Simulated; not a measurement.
# Ta2C (P-3m1): further runs, part 2 of 2

**3. Phonons, PBEsol**

input.yaml reads:

```yaml
crystal:
  lattice:
    - [3.1059, 0.0, 0.0]
    - [-1.55295, 2.6897883016, 0.0]
    - [0.0, 0.0, 4.9464]
  atoms:
    - { symbol: Ta, position: [0.6666666667, 0.3333333333, 0.74799] }
    - { symbol: Ta, position: [0.3333333333, 0.6666666667, 0.25201] }
    - { symbol: C, position: [0.0, 0.0, 0.0] }
kpoints:
  mp_grid: { grid: [10, 10, 6] }
scf:
  occupations: { method: fermi_dirac, width: 0.05 }
hamiltonian:
  xc: pbesol
  pseudopotentials: { kind: all_electron, lapw: { basis_error: 0.002 } }
output: {}
phonons:
  method: fd
  supercell: [1, 1, 1]
```

Potentials or basis: all-electron LAPW, scalar-relativistic.

Run with:

```
$ dft run input.yaml --threads 2 --pin off --max-ram 8192MiB --backend cpu --events-out ev --progress --plain --runs-dir out
```

What it wrote:

```text
Warning: RAYON_NUM_THREADS=2 ignored (pool sized by the plan → 2); use --threads N
LAPW: plane waves up to 9.417 Å⁻¹, error target 2.0e-3 eV per atom; small_component_spin mean_spin; C in spheres of 0.858 Å, 6 of its electrons in bands, Dirac shells []; Ta in spheres of 1.260 Å, 43 of its electrons in bands, Dirac shells [] (how accurate: hamiltonian.pseudopotentials.lapw.basis_error, Limitations)
Engine: dft, x86_64-unknown-linux-gnu
Pseudopotentials: kind: all_electron
Pseudopotential: Ta, LAPW, valence charge 43, lapw/all_electron/scalar/gaussian/Ta, Koelling and Harmon's equation, gaussian nucleus
Pseudopotential: C, LAPW, valence charge 6, lapw/all_electron/scalar/gaussian/C, Koelling and Harmon's equation, gaussian nucleus
Functional definition: PBEsol
  exchange = pbesol_x
  correlation = pbesol_c
Crystal: 3 atoms, lattice volume = 41.323 Å³
Basis set: ecut = 337.9017404706726 eV, 579 PW (Γ), exchange–correlation at level 2
Bands: 56, of which v1, the nominal top of the filled ones, is band 46 counted from 1 (45 counted from 0)
Symmetry: 12 space group operations
k-points: 72 of 600
Non-local potential: Ta, projectors of the file, none
Non-local potential: C, projectors of the file, none
Initial density: superposition of atomic densities (chi_scale 0.1, normalization cell, long waves kept (reshape's long-wave potential 0.05 eV rms))
Initial wavefunctions: plane waves of lowest kinetic energy (no species holds an atomic orbital)
Functional: x = pbesol(κ = 0.804, μ = 0.12345679012345678), c = pbesol(β = 0.046)
iter 1 solved again at ethr=7.70e-3 eV; its pass at ethr=1.00e-1 eV (dr2=7.08e0 eV) is discarded
SCF iter   1: F=—  HF=-849923.617131 eV  |F-HF|=—  |Δ(HF+E_count)|=         —  Δρ=1.04e-1  dr2=7.09e0  ethr=7.70e-3  ⟨swp⟩=2.0  Hψ=25014  notcnv=0
preconditioner: auto → Kerker (q_TF=auto, 3.118 Å⁻¹)  [metal: Δε(μ)=0.036 eV  Ē_g=23.728 eV  σ=0.050 eV  W_gap=0.18  n_scr=22 (ndim 8)  ℏωp=42.4 eV  f_vac=0.000  D(μ)=1.35/eV (n_scr^D=8)]
SCF iter   2: F=—  HF=-849921.531213 eV  |F-HF|=—  |Δ(HF+E_count)|=    2.09e0  Δρ=3.52e-2  dr2=8.29e-1  ethr=7.70e-3  ⟨swp⟩=3.0  Hψ=11979  notcnv=0
SCF iter   3: F=—  HF=-849921.418433 eV  |F-HF|=—  |Δ(HF+E_count)|=   1.13e-1  Δρ=2.32e-2  dr2=3.69e-1  ethr=9.01e-4  ⟨swp⟩=2.0  Hψ=12379  notcnv=0
SCF iter   4: F=—  HF=-849921.378490 eV  |F-HF|=—  |Δ(HF+E_count)|=         —  Δρ=9.51e-3  dr2=6.47e-2  ethr=4.01e-4  ⟨swp⟩=2.1  Hψ=12399  notcnv=0
the basis was enlarged: its passes take 238.1 KiB over the memory plan, 2 of 2 planned eigensolver slots
iter 5 solved again at ethr=4.59e-6 eV; its pass at ethr=7.03e-5 eV (dr2=4.22e-3 eV) is discarded
SCF iter   5: F=—  HF=-849921.345657 eV  |F-HF|=—  |Δ(HF+E_count)|=   3.28e-2  Δρ=3.08e-3  dr2=4.22e-3  ethr=4.59e-6  ⟨swp⟩=2.0  Hψ=20671  notcnv=0
SCF iter   6: F=—  HF=-849921.345800 eV  |F-HF|=—  |Δ(HF+E_count)|=   1.43e-4  Δρ=1.11e-3  dr2=6.72e-4  ethr=4.59e-6  ⟨swp⟩=2.0  Hψ=11757  notcnv=0
[... 45 lines left out ...]
SCF iter   5: F=—  HF=-849921.345073 eV  |F-HF|=—  |Δ(HF+E_count)|=   5.36e-6  Δρ=4.95e-5  dr2=1.84e-6  ethr=9.07e-9  ⟨swp⟩=2.0  Hψ=28082  notcnv=0
SCF iter   6: F=—  HF=-849921.345072 eV  |F-HF|=—  |Δ(HF+E_count)|=   1.01e-6  Δρ=2.41e-5  dr2=4.27e-7  ethr=2.00e-9  ⟨swp⟩=2.0  Hψ=28082  notcnv=0
SCF iter   7: F=—  HF=-849921.345072 eV  |F-HF|=—  |Δ(HF+E_count)|=   2.82e-8  Δρ=9.95e-6  dr2=9.38e-8  ethr=4.64e-10  ⟨swp⟩=2.4  Hψ=28149  notcnv=0
SCF iter   8: F=—  HF=-849921.345072 eV  |F-HF|=—  |Δ(HF+E_count)|=   1.34e-7  Δρ=3.82e-6  dr2=8.23e-9  ethr=1.02e-10  ⟨swp⟩=2.0  Hψ=28082  notcnv=0
SCF iter   9: F=—  HF=-849921.345072 eV  |F-HF|=—  |Δ(HF+E_count)|=  6.98e-10  Δρ=1.97e-6  dr2=1.75e-9  ethr=1.35e-11 (applied; sched 8.95e-12)  ⟨swp⟩=2.0  Hψ=28082  notcnv=0
SCF iter  10: F=-849921.345072 eV  HF=-849921.345072 eV  |F-HF|=5.82e-10  |Δ(HF+E_count)|=   1.28e-9  Δρ=6.90e-7  dr2=2.18e-10  ethr=1.35e-11 (applied; sched 1.90e-12)  ⟨swp⟩=2.0  Hψ=28082  notcnv=0
SCF 4 converged in 10 iterations: F = -849921.345072 eV  dr2 = 2.18e-10
SCF converged after 12 iterations
Free energy (F): -849921.345719 eV
Harris-Foulkes:  -849921.345719 eV  (|F-HF|=2.33e-10)
Internal energy: -849921.338721 eV  (E = F + TS)
E sigma→0 (E₀):  -849921.342220 eV
Entropy (-TS):   -0.006998 eV (-2.333 meV/atom)
Fermi energy:    23.784101 eV
--- Per-component energies (eV) ---
  E_band       = -8700.492988
  E_kinetic    = 948534.516813
  E_xc         = -17136.334872
  E_electrostatic = -1781319.520662  (all electrons and nuclei)
  E_smearing   = -0.006998  (= −TS)
  E_closure    = 0.000000  (closes the sum)
  E_atoms      = -849888.786370  (free atoms, spherical and without spin; not in F)
  Σ components = -849921.345719   (vs F -849921.345719, Δ=0.00e0)
  Basis errors (estimates in eV, not in F): energy 7.8e-4 per atom: plane waves 7.2e-4 (4.0e-4 summed), levels above the bands 2.7e-105, relativity 6.5e-8, radial functions 5.7e-5, core shells 6.8e-7; eigenvalues (radial functions only) 7.4e-6; not estimated: angular momenta, meshes, grids; target (lapw.basis_error) 2.0e-3; muffin-tin radii C 0.858 Å, Ta 1.260 Å
--- Forces (eV/Å), atoms counted from 1 ---
  atom   1  Ta    -0.00000000    -0.00000000     0.00125707
  atom   2  Ta     0.00000000     0.00000000    -0.00125707
  atom   3  C      0.00000000     0.00000000     0.00000000
  max |Σ_I F_I| component: 3.70e-17 eV/Å
--- Band table (eV; the first three rows and the last of 72) ---
  k-point 0: bands = ["-370.9344", "-370.9344", "-370.9344", "-370.9344", "-370.9222", "-370.9222", "-240.4101", "-192.7184", "-192.7184", "-192.7184", "-192.7184", "-192.7009", "-192.7009", "-192.7009", "-192.7009", "-192.7008", "-192.7008", "-44.0135", "-43.9458", "-11.0084", "-10.3202", "-10.3202", "-10.2085", "-10.2085", "-10.1308", "4.1805", "4.1859", "4.2032", "4.2032", "4.2034", "4.2160", "4.2160", "4.2238", "4.2238", "4.2299", "4.2357", "4.2380", "4.2447", "4.2447", "10.8173", "16.9282", "20.1732", "20.1732", "20.7495", "23.7370", "24.2639", "24.2639", "24.8854", "24.8854", "26.1402", "26.1402", "26.6533", "31.1496", "32.4178", "32.4178", "34.3120"]
  k-point 1: bands = ["-370.9344", "-370.9344", "-370.9344", "-370.9344", "-370.9222", "-370.9222", "-240.4101", "-192.7184", "-192.7184", "-192.7184", "-192.7184", "-192.7009", "-192.7009", "-192.7009", "-192.7009", "-192.7008", "-192.7008", "-44.0090", "-43.9504", "-10.9537", "-10.3128", "-10.3128", "-10.2160", "-10.2160", "-10.1931", "4.1798", "4.1851", "4.2008", "4.2008", "4.2060", "4.2129", "4.2129", "4.2281", "4.2281", "4.2287", "4.2359", "4.2378", "4.2461", "4.2461", "10.9297", "16.7325", "20.1069", "20.1069", "20.9243", "23.4387", "24.0170", "24.0170", "25.1779", "25.1779", "26.5355", "26.5355", "27.0494", "30.3405", "31.7561", "31.7561", "35.2180"]
  k-point 2: bands = ["-370.9344", "-370.9344", "-370.9344", "-370.9344", "-370.9222", "-370.9222", "-240.4101", "-192.7184", "-192.7184", "-192.7184", "-192.7184", "-192.7009", "-192.7009", "-192.7009", "-192.7009", "-192.7008", "-192.7008", "-43.9966", "-43.9628", "-10.8025", "-10.3592", "-10.2927", "-10.2927", "-10.2363", "-10.2363", "4.1793", "4.1828", "4.1983", "4.1983", "4.2066", "4.2066", "4.2119", "4.2253", "4.2363", "4.2364", "4.2364", "4.2374", "4.2470", "4.2470", "11.1742", "16.3304", "19.9874", "19.9874", "21.4003", "22.8108", "23.6366", "23.6366", "25.9994", "25.9994", "27.1172", "27.1172", "27.7485", "29.3427", "30.4508", "30.4508", "35.1912"]
  k-point 71: bands = ["-370.9344", "-370.9344", "-370.9344", "-370.9344", "-370.9222", "-370.9222", "-240.4101", "-192.7184", "-192.7184", "-192.7184", "-192.7184", "-192.7009", "-192.7009", "-192.7009", "-192.7009", "-192.7008", "-192.7008", "-43.9394", "-43.9394", "-10.8553", "-10.8425", "-10.6782", "-10.6459", "-10.2894", "-10.2880", "4.1966", "4.1968", "4.2068", "4.2145", "4.2166", "4.2168", "4.2176", "4.2202", "4.2205", "4.2228", "4.2246", "4.2257", "4.2380", "4.2402", "12.7603", "17.9101", "18.2192", "19.6015", "22.2920", "22.5379", "22.6536", "24.7752", "25.7208", "26.9359", "28.4608", "29.1450", "30.6914", "31.2780", "31.7952", "32.3635", "35.6138"]
--- Phonons: 3 displaced members + reference (amplitude 0.01 Å, Σ member SCF iterations 29) ---
  symmetry images taken by strict's conditions (phonons.symmetry_images: auto; settled by no image being taken that strict refuses)
  ASR residual: 2.164e-3 → 0.000e0 eV/Å²; symmetrization residual: 7.200e-4 eV/Å²
  largest component of a force at the reference: 1.3e-3 eV/Å
  ASR residual per site (eV/Å²): 7.48e-4 7.48e-4 2.16e-3
  Γ frequencies (cm⁻¹): 0.00 0.00 0.00 123.69 123.69 213.97 634.36 653.39 653.39
  density of states and harmonic sums: on the 23×23×13 q-mesh, interpolated from the force constants of a 1×1×1 supercell (no non-analytic term)
  largest difference from the sums on the solved wave vectors: F 5.10e-1 eV, S 7.68e-4 and C_V 2.58e-4 eV/K
  zero-point energy: 0.165929 eV/cell   skipped modes (ω ≤ 0): 3   left out of the sums: 4.85e-5 of the cell's modes: C_V's classical limit lies that fraction below 3 k_B per atom; for a crystal, a wire or a layer, F and S can be off by more, and a phonons.interpolated_qmesh denser along its periods is the remedy for the sampling
```

phdos.tsv:

```text
# omega_inv_cm	omega_thz	g_bin_mean(omega)[modes/inv_cm]
# format = dft-phdos/2
# interpolated_qmesh = 23 23 13
# force_constants_supercell = 1 1 1
# lo_to_splitting: not included (the non-analytic LO-TO correction is not applied to the interpolated dynamical matrix; polar crystals: no LO-TO splitting at GAMMA, and LO and other optical branches, acoustic branches and sound speeds, and with them the density of states and the thermodynamics, can be off between the wave vectors that the force constants were sampled on, most near GAMMA; a larger extent of the force constants narrows that region and is not shown to mend the acoustic slopes)
# g_bin_mean(omega): the modes in a bin one row spacing wide, centred on omega, divided by that spacing. A flat band (one whose frequency is the same at every q-point) is counted whole in the row whose bin holds it (on the edge of two bins, in the lower row). The modes of the run's own cell are the sum of g_bin_mean times the row spacing in inv_cm (a plain sum, not the trapezoid rule); for a one-atom cell on a GAMMA-only q-mesh every row is zero, so that sum is 0, not 3
0.000000	0.000000	9.485511e-8
1.306864	0.039179	2.466233e-6
2.613729	0.078358	9.295801e-6
3.920593	0.117536	2.067841e-5
5.227458	0.156715	3.661407e-5
6.534322	0.195894	5.710278e-5
[... 493 lines left out ...]
652.125381	19.550227	8.924110e-2
653.432246	19.589406	3.809770e-2
```

Run time: 7.4 min. Hardware: 2 threads of Intel Xeon Platinum 8375C at 2.90GHz (Ice Lake), shared host; peak memory 1 GiB.

Results:

| Property | Result |
| --- | --- |
| Free energy | -849921.3457 eV |
| Band gap on the k mesh | none (metal or under the smearing width) |
| Highest phonon frequency at Γ | 653 cm⁻¹ |

Phonon frequencies in cm⁻¹ (negative: imaginary):
| q point | frequencies |
| --- | --- |
| (0.000, 0.000, 0.000) | 0 0 0 124 124 214 634 653 653 |

Caveat: a metal's response needs a denser mesh. The run has no spin-orbit coupling, so splittings on Ta are missing.

**4. Elastic constants, PBEsol**

Edit input.yaml of step 3 so:

```diff
@@ -10,3 +10,3 @@
 kpoints:
-  mp_grid: { grid: [10, 10, 6] }
+  mp_grid: { grid: [8, 8, 4] }
 scf:
@@ -16,5 +16,7 @@
   pseudopotentials: { kind: all_electron, lapw: { basis_error: 0.002 } }
-output: {}
-phonons:
-  method: fd
-  supercell: [1, 1, 1]
+output:
+  forces: true
+  stress: true
+elastic:
+  mode: clamped_ion
+  stencil: two_point
```

Potentials or basis: all-electron LAPW, scalar-relativistic.

Run with:

```
$ dft run input.yaml --threads 2 --pin off --max-ram 8192MiB --backend cpu --events-out ev --progress --plain --runs-dir out
```

What it wrote:

```text
Warning: RAYON_NUM_THREADS=2 ignored (pool sized by the plan → 2); use --threads N
LAPW: plane waves up to 9.417 Å⁻¹, error target 2.0e-3 eV per atom; small_component_spin mean_spin; C in spheres of 0.858 Å, 6 of its electrons in bands, Dirac shells []; Ta in spheres of 1.260 Å, 43 of its electrons in bands, Dirac shells [] (how accurate: hamiltonian.pseudopotentials.lapw.basis_error, Limitations)
[... 7 set-up lines as earlier in the session ...]
Crystal: 3 atoms, lattice volume = 41.323 Å³
Basis set: ecut = 337.9017404706726 eV, 579 PW (Γ), exchange–correlation at level 2
Bands: 56, of which v1, the nominal top of the filled ones, is band 46 counted from 1 (45 counted from 0)
[... 2 set-up lines as earlier in the session ...]
k-points: 35 of 256
[... 5 set-up lines as earlier in the session ...]
iter 1 solved again at ethr=7.69e-3 eV; its pass at ethr=1.00e-1 eV (dr2=7.08e0 eV) is discarded
SCF iter   1: F=—  HF=-849923.617428 eV  |F-HF|=—  |Δ(HF+E_count)|=         —  Δρ=1.04e-1  dr2=7.08e0  ethr=7.69e-3  ⟨swp⟩=2.0  Hψ=12168  notcnv=0
preconditioner: auto → Kerker (q_TF=auto, 3.118 Å⁻¹)  [metal: Δε(μ)=0.023 eV  Ē_g=23.721 eV  σ=0.050 eV  W_gap=0.11  n_scr=22 (ndim 8)  ℏωp=42.4 eV  f_vac=0.000  D(μ)=0.88/eV (n_scr^D=2)]
SCF iter   2: F=—  HF=-849921.525984 eV  |F-HF|=—  |Δ(HF+E_count)|=    2.09e0  Δρ=3.54e-2  dr2=8.33e-1  ethr=7.69e-3  ⟨swp⟩=3.0  Hψ=5829  notcnv=0
[... 148 lines left out ...]
  k-point 34: bands = ["-370.9364", "-370.9364", "-370.9364", "-370.9364", "-370.9227", "-370.9227", "-240.4029", "-192.7205", "-192.7205", "-192.7205", "-192.7205", "-192.7022", "-192.7022", "-192.7022", "-192.7022", "-192.7015", "-192.7015", "-43.9412", "-43.9411", "-10.8728", "-10.8613", "-10.6572", "-10.6297", "-10.2924", "-10.2898", "4.1941", "4.1945", "4.2043", "4.2119", "4.2134", "4.2152", "4.2161", "4.2184", "4.2198", "4.2228", "4.2242", "4.2249", "4.2372", "4.2394", "12.7468", "17.7354", "18.4267", "19.5678", "22.3045", "22.4225", "22.8028", "24.5036", "26.2134", "26.8314", "28.3279", "29.1462", "30.5414", "31.1450", "32.1123", "32.4439", "35.5404"]
--- Elastic constants: 3 strain directions × 2 members + reference (group order 12) ---
  dense FFT box of the reference and of every strained cell: 20×20×30
  strains applied: 11, 33, 23; error gains: componentwise 1.00 (the most a stress slope's error grows in a printed constant), spectral 1.41 (1 for all six strains in a standard setting)
  C = ∂σ_k/∂η_j (tension-positive GPa; Voigt order 11 22 33 23 13 12):
       454.764    199.833    163.069    -49.306      0.000      0.000
       199.833    454.764    163.069     49.306     -0.000     -0.000
       162.466    162.466    516.883     -0.000     -0.000      0.000
       -49.265     49.265      0.000    179.010     -0.000      0.000
         0.000      0.000      0.000     -0.000    179.010    -49.265
        -0.000      0.000      0.000     -0.000    -49.306    127.465
  reference stress σ⁰ (GPa):      2.906      2.906      3.467      0.000     -0.000     -0.000
  no Pulay correction (none for the plane-wave cutoff is built on LAPW): the batch's stresses and constants are at fixed plane waves
  C* (energy form; C + prestress term) asymmetry max|C*_kj − C*_jk| = 4.192e-2 GPa — a small one proves nothing (zero by symmetry where the batch's group is 432, −43m or m−3m); a large one is finite-difference/SCF noise where every solve meets its electron count
  moduli (Voigt/Reuss/Hill, GPa): K = 275.24/275.10/275.17   G = 157.17/139.47/148.32   E = 377.18   ν = 0.272
  mechanically stable: yes (min eigenvalue of sym C = 97.62 GPa)
  where every solve meets its electron count the energy-path curvature estimates C_jj along a normal strain and C_jj − ¼(σ⁰_aa + σ⁰_bb) along a shear (ab), closely only under elastic.basis: deformed
  strain η (Voigt 11):  stress-route row diagonal C_11 = 454.76 GPa, energy-path curvature d²(F+E_count)/dδ²/Ω₀ = 454.54 GPa
         δ    σ_11 (GPa)             F (eV)   n_scf  n_hpsi   n_pw
    -2.000e-3       1.9865     -849921.3410188      12  185668    594
     2.000e-3       3.8056     -849921.3380240      12  185624    594
  strain η (Voigt 33):  stress-route row diagonal C_33 = 516.88 GPa, energy-path curvature d²(F+E_count)/dδ²/Ω₀ = 516.90 GPa
         δ    σ_33 (GPa)             F (eV)   n_scf  n_hpsi   n_pw
    -2.000e-3       2.4304     -849921.3412771      11   78070    594
     2.000e-3       4.4980     -849921.3377013      11   77973    594
  strain η (Voigt 23):  stress-route row diagonal C_44 = 179.01 GPa, energy-path curvature d²(F+E_count)/dδ²/Ω₀ = 177.41 GPa
         δ    σ_23 (GPa)             F (eV)   n_scf  n_hpsi   n_pw
    -2.000e-3      -0.3587     -849921.3396642      10  160087    594
     2.000e-3       0.3573     -849921.3396645      10  160066    594
```

elastic_members.tsv:

```text
# convention: tension-positive GPa; Voigt order 11 22 33 23 13 12; engineering shear strains; stresses and constants hold the Pulay correction, whose part of sigma0, of c and of each member's stress the lines and columns named pulay_correction_..._gpa give (of c_energy it is that of c and, on the columns of strains 1 to 3, that of sigma0; of a layer's constants it is that of c in the plane, times a tenth of its plane spacing in ang); where a line pulay_correction_withheld stands none holds it
[... 21 lines left out ...]
3	-2.0000000000e-3	3.0043035950e0	2.8065265649e0	3.4650117949e0	-3.5871622164e-1	0.0000000000e0	0.0000000000e0	-8.4992133966e5	-8.4992133566e5	10	160087	594	nan	nan	0.0000000000e0	nan	nan	nan	nan	nan	nan	nan	0.0000000000e0
3	2.0000000000e-3	2.8070767673e0	3.0037476082e0	3.4650179836e0	3.5732230402e-1	0.0000000000e0	0.0000000000e0	-8.4992133966e5	-8.4992133566e5	10	160066	594	nan	nan	0.0000000000e0	nan	nan	nan	nan	nan	nan	nan	0.0000000000e0
```

Wall time 3.9 min (2 threads of Intel Xeon Platinum 8375C at 2.90GHz (Ice Lake), shared host); peak memory 0.71 GiB.

What came out:

- Free energy: -849921.3398 eV
- Pressure: -3.1 GPa
- Largest force: 0.038 eV/Å
- Band gap on the k mesh: none (metal or under the smearing width)
- Voigt bulk modulus: 275 GPa

Forces in eV/Å, atoms in the order of the input:
```
Ta   0.000  0.000 -0.038
Ta   0.000  0.000  0.038
C    0.000  0.000  0.000
```

Elastic tensor in Voigt notation (GPa, ions clamped, in the Cartesian axes of the cell as first typed):
```
455 200 163 -49   0   0
200 455 163  49   0   0
162 162 517   0   0   0
-49  49   0 179   0   0
  0   0   0   0 179 -49
  0   0   0   0 -49 127
```

Caveat: the k mesh is thin for a metal, which can move the energy by tens of meV per atom; a metal's response needs a denser mesh; the cell is more than 3 GPa from zero pressure, which shifts response properties; elastic constants of metals need much finer meshes, so these are rough. The run has no spin-orbit coupling, so splittings on Ta are missing.

**5. Overview**

```csv
task,potentials or basis,k mesh,cutoff (eV),basis error allowed,gap on the mesh (eV),pressure (GPa)
density of states,all-electron PAW datasets made for the crystal,10 × 10 × 6,460,-,none,-3.2
phonons,"all-electron LAPW, scalar-relativistic",10 × 10 × 6,338,0.002 eV/atom,none,-
elastic constants,"all-electron LAPW, scalar-relativistic",8 × 8 × 4,338,0.002 eV/atom,none,-3.1
```

Alike in all rows: level PBEsol; no spin polarisation; cell as given; smearing fermi-dirac 0.05 eV.

Caveats: a metal's response needs a denser mesh (some runs); the program warned that the printed levels may be off, so bands, gaps and densities of states are rough (some runs); the k mesh is thin for a metal, which can move the energy by tens of meV per atom (some runs); the cell is more than 3 GPa from zero pressure, which shifts response properties (some runs); elastic constants of metals need much finer meshes, so these are rough (some runs).

Compare energies only between runs with the same functional and basis.
